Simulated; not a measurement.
**TiSe2: the effect of functional**

The system is TiSe2.

```xyz
3
Lattice="3.4638 0.0000 0.0000 -1.7319 2.9998 0.0000 0.0000 0.0000 5.8814" Properties=species:S:1:pos:R:3 pbc="T T T"
Se    1.7319    0.9999    4.3805
Se    0.0000    1.9998    1.5009
Ti    0.0000    0.0000    0.0000
```

The cell isn't the ideal one: volume scaled by 0.94.

Alike in all runs:

```yaml
Program: an electronic-structure code
Task: single point
Potentials_or_basis: all-electron LAPW, scalar-relativistic
Basis_error_allowed: 0.002 eV/atom
k_mesh: 9 × 9 × 5
Occupations: fermi-dirac, width 0.05 eV
Spin: no spin polarisation
```

| functional | cutoff | pressure (GPa) | largest force (eV/Å) |
| --- | --- | --- | --- |
| LDA | 260 eV (chosen from the basis error) | 0.5 | 0.36 |
| PBEsol | 261 eV (chosen from the basis error) | ? | ? |
| r2SCAN | 261 eV (chosen from the basis error) | 7.1 | 0.52 |

**Question.** What does the run with functional PBEsol give?

**Answer.** Pressure 3.2 GPa; largest force 0.56 eV/Å.

Caveats: this functional lacks dispersion, which binds the layers, so the pressure and a relaxed spacing across them are unreliable (some runs).

Wall-clock times with 3 atoms in the input: PBEsol single point, 3.8 s; LDA single point, 3.9 s; r2SCAN single point, 4.8 s. They ran on 2 threads of AMD EPYC 9R45 (Zen 5). This isn't a like-for-like benchmark. The hosts were shared, and the program was a development build.
